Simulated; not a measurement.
# Calculated with an electronic-structure code: YRh2, relaxation

The command:

```bash
dft run input.yaml --threads 2 --pin off --max-ram 3584MiB --backend cpu --events-out ev --progress --plain --runs-dir out
```

Input:

```yaml
crystal:
  lattice:
    - [0.0, 3.723732, 3.723732]
    - [3.723732, 0.0, 3.723732]
    - [3.723732, 3.723732, 0.0]
  atoms:
    - { symbol: Rh, position: [0.625, 0.625, 0.625] }
    - { symbol: Rh, position: [0.125, 0.625, 0.625] }
    - { symbol: Rh, position: [0.625, 0.625, 0.125] }
    - { symbol: Rh, position: [0.625, 0.125, 0.625] }
    - { symbol: "Y", position: [0.0, 0.0, 0.0] }
    - { symbol: "Y", position: [0.25, 0.25, 0.25] }
  symmetry: { tolerance: 0.0003 }
kpoints:
  mp_grid: { grid: [8, 8, 8], shift: [0, 0, 0] }
magnetization:
  spin_polarized: false
scf:
  occupations: { method: fermi_dirac, width: 0.1284 }
  lower_state_search: "off"
hamiltonian:
  pseudopotentials: { kind: paw }
  xc: pbe
basis:
  ecutwfc: 420
  fft_grid_basis: typed
relax:
  max_steps: 60
  cell: { p_target: 20.0 }
output:
  forces: true
  stress: true
  eigenvalues: true
  bader: true
  populations: true
  elf: true
  write_potential: true
  volumetric_format: npy
  dos:
    e_range: [-12, 8]
    de: 0.05
    projected: { site_lists: { Rh: [Rh], "Y": ["Y"] } }
checkpoint:
  read: saved_state
```

Origin of the cell: a database entry, scaled a little.

The saved state is a converged single point of the same cell.

Steps («new basis» is an SCF on plane waves selected anew at the same cell):

| step | ΔH (meV/atom) | max force component (eV/Å) | P (GPa) | volume (Å³) | SCF iterations | step was |
| --- | --- | --- | --- | --- | --- | --- |
| 1 | 0.0 | 0.000 | 6.90 | 103.27 | 6 | accepted |
| 2 | 52.8 | 0.000 | 45.10 | 88.89 | 7 | rejected |
| 3 | -44.3 | 0.000 | 18.05 | 97.84 | 9 | accepted |
| 4 | -45.2 | 0.000 | 19.96 | 97.05 | 6 | accepted |
| 5 | -44.7 | 0.000 | 19.98 | 97.05 | 6 | new basis |

The starting structure.

Space group Fd-3m (No. 227); the run's cell has a = 5.266 Å, b = 5.266 Å, c = 5.266 Å, α = 60.00°, β = 60.00°, γ = 60.00°. Shortest distances: Rh–Rh 2.63 Å, Rh–Y 3.09 Å, Y–Y 3.22 Å.

The relaxed structure.

Space group Fd-3m (No. 227); the run's cell has a = 5.158 Å, b = 5.158 Å, c = 5.158 Å, α = 60.00°, β = 60.00°, γ = 60.00°. Shortest distances: Rh–Rh 2.58 Å, Rh–Y 3.02 Å, Y–Y 3.16 Å.

```
CELL_PARAMETERS angstrom
0.00000 3.64741 3.64741
3.64741 0.00000 3.64741
3.64741 3.64741 0.00000
ATOMIC_POSITIONS crystal
Rh 0.62500 0.62500 0.62500
Rh 0.12500 0.62500 0.62500
Rh 0.62500 0.62500 0.12500
Rh 0.62500 0.12500 0.62500
Y 0.00000 0.00000 0.00000
Y 0.25000 0.25000 0.25000
```

| Quantity | Value |
| --- | --- |
| Enthalpy lowered by | 44.7 meV/atom |
| Volume change | -6.02 % |
| Final pressure | 19.98 GPa |
| Relaxation steps listed | 5 |

Caveats: no moments, though an odd count or open d shells may carry them; the relaxation held the start's symmetry, so the end may be a saddle point.

Time: 43 s on 2 threads of Intel(R) Xeon(R) Platinum 8375C CPU @ 2.90GHz (Ice Lake), on a shared host, peak memory 0.55 GiB, from a saved density.
